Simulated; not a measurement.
BaSn2

Method: PBE, scalar-relativistic; no spin polarisation; PAW, 420 eV, 8×8×6 k-mesh, Gaussian smearing of 0.05 eV. The datasets are the program's generated set soft_2.

```
Ba Sn
1.0
     4.75822    0.00000    0.00000
    -2.37911    4.12074    0.00000
     0.00000    0.00000    5.57122
Ba Sn
1 2
Cartesian
  0.0000 0.0000 2.7856
  2.3791 1.3736 4.9915
  0.0000 2.7472 0.5797
```

The chain of runs began from a measured cell (COD), expanded in volume.

The cell is relaxed to zero pressure at this level.

Path: Γ–M–K–Γ–A–L–H–A | L–M | H–K, with Γ = (0.000, 0.000, 0.000), M = (0.500, 0.000, 0.000), K = (0.333, 0.333, 0.000), A = (0.000, 0.000, 0.500), L = (0.500, 0.000, 0.500), H = (0.333, 0.333, 0.500) in reciprocal vectors of the calculation's cell.

**Question.** Is it a metal or an insulator, and if it has a gap, where are the band edges on this path?

**Answer.** A semimetal or zero-gap crystal: the filled and empty bands only touch or barely overlap.

Bands as a text map, energy in eV from the Fermi level (dashes), each leg drawn with the same width:
```
  5.57 |*** *  ********* * ***** * *****  ***** ***   ** *************  ***
  5.14 |*  ****      ** * ** *    *    ***        ****  *   ** **  **    **
  4.71 |*****          *    **   ****** **      ** **** **  ***            
  4.29 |   *  **        ** *  ****     * *******    ****  *********        
  3.86 |  *  ********* *****   *        **   ***** *  *      ******        
  3.43 |**   *     *****  * ***         *        ***               ***  ***
  3.00 |   **       *  **  **          ** *******  ****   **         ****  
  2.57 |***    ***** ***** *******    ** *******    ** *  *********     ***
  2.14 |  *  **     *   ****     ************   **** **********    *****   
  1.71 |*****    ******  ******    ** * *    ***** **  * *    **     ******
  1.29 | ********** ** ** * *  **    * *      *******  **       *****      
  0.86 |  *  **** **     ***     **** ********       *  ****     **        
  0.43 | * ***   *          *  ********               *  *  ***            
  0.00 |*-----***------------**------*-----------------**------****--------
 -0.43 |     ****                     *                *         **        
 -0.86 |   **    **      **      ***** *              *  *      *          
 -1.29 |***        **  **  *******    * *           **  *      *           
 -1.71 |  ****       **    **        * * **     ****   **    **    ********
 -2.14 |   ** ******** ****             ** ******  *  *   *********        
 -2.57 |     ***         *            *   *****     ** *  *********        
 -3.00 |        ***     *              ***     ***** **            ***     
 -3.43 |           *** *                                              **** 
 -3.86 |              *                                                   *
 -4.29 |**                  ****                                           
 -4.71 |  *                *    **                                         
 -5.14 |   *              *       ******               ***                 
 -5.57 |    *                           *             *                    
 -6.00 |     *           *               *           *                     
        Γ      M      K      Γ      A      L      H      AL       MH      K
```

It ran for 28 s on 2 threads of Arm Neoverse V2, on a shared host, peak memory 0.57 GiB.

These numbers lack spin–orbit coupling. The relaxed cell is 5 % larger in volume than the cell of this structure in the Crystallography Open Database (34.65 Å³/atom, 2008).
